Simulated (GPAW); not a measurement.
Runs of GPAW 26.7.0 on SiO2. Symmetry: P3_121, No. 152, trigonal system. Conventional cell: a = 4.915 Å, b = 4.915 Å, c = 5.431 Å, α = 90.00°, β = 90.00°, γ = 120.00°. Si (site symmetry 2) has 4 O at 1.61 to 1.62 Å as nearest neighbours. O (site symmetry 1) is surrounded by 2 Si at 1.61 to 1.62 Å. The cell comes from a database or a generator and needn't be the stable form of this composition.

```tsv
task	level	potentials or basis	k mesh	band path	band points	mesh quality	gap on the mesh (eV)	pressure (GPa)	V0 of scaled cells (Å³/atom)	B0 (GPa)	largest force (eV/Å)
single point	PBE	GPAW PAW data sets (gpaw-data 1.2.1), pw	6 × 6 × 5	-	-	not flagged	5.99	9.0	-	-	0.53
equation of state	LDA	the program's PAW data sets (release 1.2.1) made for this functional, pw	4 × 4 × 4	-	-	coarse	-	-	12.75	199	-
band structure	PBEsol	PAW data sets generated in the run's folder for this functional, pw	4 × 4 × 4	GMKGALHA,LM,KH	80	not flagged	5.90	(b)	-	-	(a)
equation of state	PBEsol	PAW data sets generated in the run's folder for this functional, pw	4 × 4 × 4	-	-	coarse	-	-	13.03	188	-
band structure	LDA	the program's PAW data sets (release 1.2.1) made for this functional, pw	4 × 4 × 4	GMKGALHA,LM,KH	80	not flagged	5.78	1.8	-	-	0.21
band structure	PBE	GPAW PAW data sets (gpaw-data 1.2.1), pw	4 × 4 × 4	GMKGALHA,LM,KH	80	not flagged	6.01	9.0	-	-	0.53
```

Alike in all rows: no spin polarisation; cell as given; cutoff (eV) 800; smearing fermi-dirac 0.05 eV.

Estimate the missing entries.

(a) 0.43; (b) 6.2.

Caveats: some runs use coarse meshes; the cell was scaled at fixed shape and fractional positions, which overstates the stiffness of a crystal with free parameters, most of all of layers and chains (some runs); an odd mesh through Γ misses points on the zone boundary, where band edges often lie (some runs).

Wall-clock times with 9 atoms in the input: PBE single point, 4.7 min; LDA band structure, 7.3 min; PBE band structure, 7.3 min; PBEsol band structure, 7.3 min; LDA equation of state, 12 min; PBEsol equation of state, 13 min. They ran on one thread of Arm Neoverse V2. This isn't a like-for-like benchmark. The hosts were shared with other jobs.
